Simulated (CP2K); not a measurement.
Crystal: TiAs.

```
As Ti
1.0
     3.68019    0.00000    0.00000
    -1.84009    3.18714    0.00000
     0.00000    0.00000    6.02367
As Ti
2 2
Direct
  0.33333 0.66667 0.25000
  0.66667 0.33333 0.75000
  0.00000 0.00000 0.00000
  0.00000 0.00000 0.50000
```

The cell is a database's computed one.

Base run:

| Item | Value |
| --- | --- |
| Program | CP2K 2026.2 |
| Functional | TASK |
| Potentials or basis | POTENTIAL_UZH As GTH-SCAN-q5, Ti GTH-SCAN-q12; TZVP-MOLOPT-SCAN-GTH basis |
| Density cutoff | 9184 eV |
| k mesh | 8 × 8 × 5 |
| Occupations | fermi-dirac, width 0.0259 eV |
| Spin | no spin polarisation |

Its results: band gap on the k mesh none (metal or under the smearing width); pressure 4.4 GPa.

Q: The run is repeated on the same cell with these changes: functional from TASK to r2SCAN; occupations from fermi-dirac, width 0.0259 eV to fermi-dirac, width 0.01 eV. What comes out?

A: Band gap on the k mesh none (metal or under the smearing width); pressure -0.7 GPa.

Caveats: the basis of atomic orbitals isn't converged, which shifts pressures, moduli and gaps; the potentials were made for another functional, which shifts forces and pressure (some runs).

Wall time of the runs with 4 atoms in the input: r2SCAN band structure, 1.8 min; TASK band structure, 2.1 min. They ran on 3 MPI ranks of Arm Neoverse V1. Launch command: `OMP_NUM_THREADS=1 mpirun -n 3 cp2k.psmp -i tias_bands.inp -o tias_bands.out`. The times give a sense of scale, and aren't a controlled comparison. The hosts were shared with other jobs.
